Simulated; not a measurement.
**KZnP₃O₉: do the settings matter for the field gradients?**

Cell: a computed structure from the Materials Project (it need not be an observed phase), taken as it stands.

```
K Zn P O
1.0
     6.69135    0.00000    0.00000
    -3.34567    5.79488    0.00000
     0.00000    0.00000   10.00972
K Zn P O
2 2 6 18
Direct
  0.00000 0.00000 0.00000
  0.00000 0.00000 0.50000
  0.66667 0.33333 0.00000
  0.66667 0.33333 0.50000
  0.39095 0.44068 0.25000
  0.55932 0.95027 0.25000
  0.39095 0.95027 0.75000
  0.04973 0.60905 0.25000
  0.55932 0.60905 0.75000
  0.04973 0.44068 0.75000
  0.92840 0.59271 0.12119
  0.40729 0.33569 0.12119
  0.92840 0.59271 0.37881
  0.92840 0.33569 0.62119
  0.66431 0.07160 0.12119
  0.40729 0.33569 0.37881
  0.40729 0.07160 0.62119
  0.92840 0.33569 0.87881
  0.66431 0.07160 0.37881
  0.40729 0.07160 0.87881
  0.66431 0.59271 0.62119
  0.66431 0.59271 0.87881
  0.14283 0.42840 0.25000
  0.57160 0.71443 0.25000
  0.14283 0.71443 0.75000
  0.28557 0.85717 0.25000
  0.57160 0.85717 0.75000
  0.28557 0.42840 0.75000
```

Atom numbers follow the list; atoms alike are taken as one site, whose name carries the number of the first.

Reference run. Computed with an electronic-structure code: DFT, PBE, plane waves and PAW, scalar-relativistic, 420 eV cutoff, Γ-centred 4×4×3 k-points, Fermi–Dirac smearing 0.02 eV.

(1) The input is changed as follows: `hamiltonian.xc`: pbe → r2scan. What happens to V_zz (10²¹ V/m²) and η?

Answers

(1) 

```json
{"site": "K", "atom": "1", "V_zz reference": "2.17", "η reference": "0.00", "V_zz changed": "2.33", "η changed": "0.00"}
{"site": "Zn", "atom": "3", "V_zz reference": "-0.89", "η reference": "0.00", "V_zz changed": "-0.85", "η changed": "0.00"}
{"site": "P", "atom": "5", "V_zz reference": "-7.12", "η reference": "0.91", "V_zz changed": "-7.50", "η changed": "0.90"}
{"site": "O11", "atom": "11", "V_zz reference": "9.57", "η reference": "0.40", "V_zz changed": "9.66", "η changed": "0.37"}
{"site": "O23", "atom": "23", "V_zz reference": "14.10", "η reference": "0.45", "V_zz changed": "14.31", "η changed": "0.46"}
```

The largest change of V_zz is on P, from -7.12 to -7.50. In per cent, |V_zz| changes by +7 on K, -4 on Zn, +5 on P, +1 to +2 on O (all sites that start above 0.5). The cutoff that the program takes moves with it, from 420 to 500 eV. At these positions the changed run has forces up to 0.4 eV/Å, so its atoms aren't at their own equilibrium. Its pressure is -4 GPa, against 1 GPa in the reference run. SCF iterations: 8 and 9.

On the reference run: The largest force is 0.3 eV/Å, so the atoms aren't at the calculated equilibrium and relaxing them would move these values.

Run times: of two timed runs behind this (inputs of 28 atoms), the shorter needed 37 s of wall time and the longer 71 s, on one thread of Intel Xeon Platinum 8375C (Ice Lake). Launch command: `dft run input.yaml --threads 1 --pin off --max-ram 2560MiB --backend cpu --events-out ev --progress --plain --runs-dir out`. The hosts were shared, and the program was a development build.
